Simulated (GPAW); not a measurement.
Set up this calculation in GPAW 26.7.0, as an ASE script.

```
Task                : equation of state
Functional          : BLYP
Dispersion          : D3
Potentials or basis : PAW data sets generated in the run's folder for this functional
Cutoff              : 800 eV
Basis               : pw
k mesh              : 10 × 10 × 10
Occupations         : fermi-dirac, width 0.05 eV
Spin                : no spin polarisation
Eigensolver         : davidson
Maxiter             : 150
Eos scales          : [0.94, 0.96, 0.98, 1.0, 1.02, 1.04, 1.06]
```

The structure of SiC (Moissanite 3C) lies in SiC.xyz:

```xyz
2
Lattice="0.0000000000 2.1790000000 2.1790000000 2.1790000000 0.0000000000 2.1790000000 2.1790000000 2.1790000000 0.0000000000" Properties=species:S:1:pos:R:3 pbc="T T T"
Si     0.0000000000      0.0000000000      0.0000000000
C      3.2685000000      3.2685000000      3.2685000000
```

These files were run (other wordings do the same):

run.py

```python
from ase.calculators.mixing import SumCalculator
from ase.eos import EquationOfState
from ase.io import Trajectory, read
from ase.units import GPa
from dftd3.ase import DFTD3
from gpaw import GPAW, PW, setup_paths

setup_paths.insert(0, '.')

atoms = read('SiC.xyz')

traj = Trajectory('eos.traj', 'w')
volumes, energies = [], []
for x in [0.94, 0.96, 0.98, 1.0, 1.02, 1.04, 1.06]:
    a = atoms.copy()
    a.set_cell(atoms.cell * x**(1 / 3), scale_atoms=True)
    calc = GPAW(mode=PW(800),
                xc='BLYP',
                kpts={'size': (10, 10, 10), 'gamma': True},
                occupations={'name': 'fermi-dirac', 'width': 0.05},
                nbands=11,
                convergence={'density': 1e-05, 'energy': 1e-05},
                eigensolver='davidson',
                maxiter=150,
                txt=f'eos-{x:.2f}.txt')
    a.calc = SumCalculator([calc, DFTD3(method='blyp', damping='d3zero')])
    energies.append(a.get_potential_energy())
    volumes.append(a.get_volume())
    p = -a.get_stress()[:3].mean() / GPa
    calc.write(f'eos-{x:.2f}.gpw')
    traj.write(a)
    print(f'{x:.2f} {volumes[-1]:10.4f} A^3 {energies[-1]:14.6f} eV {p:9.3f} GPa', flush=True)

v0, e0, B = EquationOfState(volumes, energies, eos='birchmurnaghan').fit()
print(f'V0 = {v0:.4f} A^3, E0 = {e0:.6f} eV, B0 = {B / GPa:.2f} GPa')
```

Potentials or basis: PAW data sets generated in the run's folder for this functional, pw.

Run with:

```bash
$ gpaw-setup -f BLYP C Si
$ OMP_NUM_THREADS=1 python run.py
```

It gave:

* Equilibrium volume: 10.62 Å³/atom
* Bulk modulus: 207 GPa
* Pressure derivative of the bulk modulus: 3.8

It took 73 s on 1 thread of Arm Neoverse V1, with other jobs on the host, peak memory 0.22 GiB.
